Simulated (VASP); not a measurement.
**ZrSe2: single point with PBE**

ZrSe2:

```
Zr Se
1.0
     6.48383    0.00000    0.00000
     0.00000    6.48383    0.00000
     0.00000    0.00000    3.84690
Zr Se
2 4
Direct
  0.50000 0.50000 0.00000
  0.00000 0.00000 0.50000
  0.69913 0.69913 0.50000
  0.80087 0.19913 0.00000
  0.19913 0.80087 0.00000
  0.30087 0.30087 0.50000
```

Measurements of this composition are mostly on another form, of space group No. 164.

The cell isn't the ideal one: O -> Se, Ti -> Zr on all its sites, cell and atoms relaxed.

| Property | Result |
| --- | --- |
| Program | VASP 6.6.1 |
| Task | single point |
| Functional | PBE |
| Potentials or basis | VASP PAW PBE potentials, release 64 (Zr_sv, Se) |
| Cutoff | 520 eV |
| k mesh | 4 × 4 × 6 |
| Occupations | gaussian, width 0.1 eV |
| Spin | no spin polarisation |

```
Pressure               : 0.1 GPa
Largest force          : 0.015 eV/Å
Band gap on the k mesh : 0.15 eV, indirect (least direct gap 0.20 eV)
```

Forces in eV/Å, atoms in the order of the input:
```
Zr   0.000  0.000  0.000
Zr   0.000  0.000  0.000
Se   0.010  0.010  0.000
Se  -0.010  0.010  0.000
Se   0.010 -0.010  0.000
Se  -0.010 -0.010  0.000
```

Levels at points of the mesh, in eV from the valence-band top:
| k point | band 21 | band 22 | band 23 | band 24 | band 25 | band 26 | band 27 | band 28 |
| --- | --- | --- | --- | --- | --- | --- | --- | --- |
| (0.00, 0.00, 0.00) | -0.19 | -0.19 | -0.14 | -0.05 | 0.15 | 0.34 | 1.23 | 1.23 |
| (0.50, 0.00, 0.00) | -1.05 | -1.05 | -0.64 | -0.64 | 0.83 | 0.83 | 1.79 | 1.79 |
| (0.50, 0.50, 0.00) | -1.06 | -1.06 | -0.78 | -0.78 | 0.25 | 0.25 | 1.25 | 1.25 |
| (0.00, 0.00, 0.50) | -1.85 | -1.85 | -1.52 | -1.52 | 1.71 | 1.71 | 2.23 | 2.23 |
| (0.50, 0.00, 0.50) | -1.94 | -1.94 | -0.84 | -0.84 | 0.54 | 0.54 | 2.26 | 2.26 |
| (0.50, 0.50, 0.50) | -1.10 | -1.10 | -0.71 | -0.71 | 1.32 | 1.32 | 1.68 | 1.68 |

It took 2.3 min on 1 thread of Intel(R) Xeon(R) 6975P-C (Granite Rapids), on a shared host, peak memory 0.32 GiB.

A k mesh can miss the band edges.
